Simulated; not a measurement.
Here is a calculation.

input.yaml

```yaml
crystal:
  lattice:
    - [3.75, 0.0, 0.0]
    - [-1.875, 3.2475952642, 0.0]
    - [0.0, 0.0, 6.07]
  atoms:
    - { symbol: La, position: [0.6666666667, 0.3333333333, 0.75] }
    - { symbol: La, position: [0.3333333333, 0.6666666667, 0.25] }
hamiltonian:
  xc: pbesol
  pseudopotentials: { kind: paw }
kpoints:
  mp_grid: { grid: [8, 8, 5] }
scf:
  occupations: { method: fermi_dirac, width: 0.05 }
output:
  forces: true
  stress: true
  eigenvalues: true
relax:
  f_tol: 0.01
  max_steps: 40
  cell: { stress_tol: 0.05, p_target: 20.0 }
```

Potentials or basis: built-in PAW.

Run with:

```bash
$ dft run input.yaml --threads 2 --pin off --max-ram 5632MiB --backend cpu --events-out ev --progress --plain --runs-dir out
```

Q: Predict the band gap on the k mesh.

A: None (metal or under the smearing width).

Q: Predict the relaxed cell.

A: a = 3.122 Å, b = 3.122 Å, c = 5.383 Å, α = 90.00°, β = 90.00°, γ = 120.00°.

Q: Estimate the relaxed volume.

A: 22.72 Å³/atom.

Q: What does it give for the space group after relaxing (to 0.05 Å)?

A: P6_3/mmc (No. 194).

Step by step:
```tsv
step	energy change (eV)	largest force (eV/Å)	volume (Å³)
1	0.0000	0.0000	73.92
2	0.0170	0.0000	63.73
3	0.2868	0.0000	54.72
4	0.8700	0.0000	46.90
5	1.0809	0.0000	45.03
6	1.0489	0.0000	45.27
7	1.0245	0.0000	45.46
8	1.0280	0.0000	45.43
9	1.0291	0.0000	45.43
```

Caveat: the volume moved by over 15 %; the plane-wave basis is chosen anew once the cell has moved, so the energies of steps on either side of that aren't comparable; the PAW data sets come from PBE, with cores solved anew for the run's functional, which leaves a small shift of forces and pressure. The run has no spin-orbit coupling, so splittings on La are missing.

Timing: the PBEsol cell relaxation behind this (2 atoms in its input) took 12 s of wall time on 2 threads of Arm Neoverse V1, with a peak memory of 0.36 GiB. The host was shared, and the program was a development build.
